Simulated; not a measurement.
A crystal relaxed with r2SCAN+rVV10 has space group Fm-3m (No. 225) and a = 5.777 Å.

```json
{"atom": "Sn", "site": "4b", "x": "0.5000", "y": "0.0000", "z": "0.0000"}
{"atom": "Xx", "site": "4a", "x": "0.0000", "y": "0.0000", "z": "0.0000"}
```

The r2SCAN gap is indirect, 0.08 eV (L–W (0.10 of the way from L) to k = (-0.062, -0.051, 0.477)), below the direct gap of 0.12 eV at L–W (0.10 of the way from L). HSE06 gives a direct gap of 0.04 eV at L–W (0.10 of the way from L). (So small a gap could close between the points sampled.) Meshes: r2SCAN 8×8×8, HSE06 6×6×6.

**Question.** Which element is Xx?
A. S
B. O
C. Se
D. Te

**Answer.** A. Xx is S: SnS (started from an entry of an open crystallographic database). Sn is surrounded by 6 S at 2.89 Å; S is surrounded by 6 Sn at 2.89 Å.

The values are computed, spin-unpolarised, and not measurements.

No spin-orbit coupling is included; it can move band edges with weight on the heavy atoms by tenths of an eV.

Where an edge lies off the special points, it is a point of the mesh or the k point where a search put PBE's edge or least direct gap, reused for the other functionals, whose own edges may lie a little apart.

Coordinates of k points refer to the reciprocal vectors of the primitive cell of the runs.

The meshes of the hybrids are coarse, so their gaps aren't converged to the digits shown.

Cost: 7 timed runs behind this (inputs of 2 atoms) took 0.79 to 61 s of wall time each (median 2.3 s), on 2 threads (processor not recorded). Among them: PBE band structure, 1.1 s; r2SCAN single point, 2.1 s; r2SCAN+rVV10 relaxation, 9.5 s; HSE06 single point, 61 s. This isn't a like-for-like benchmark. The program was a development build.
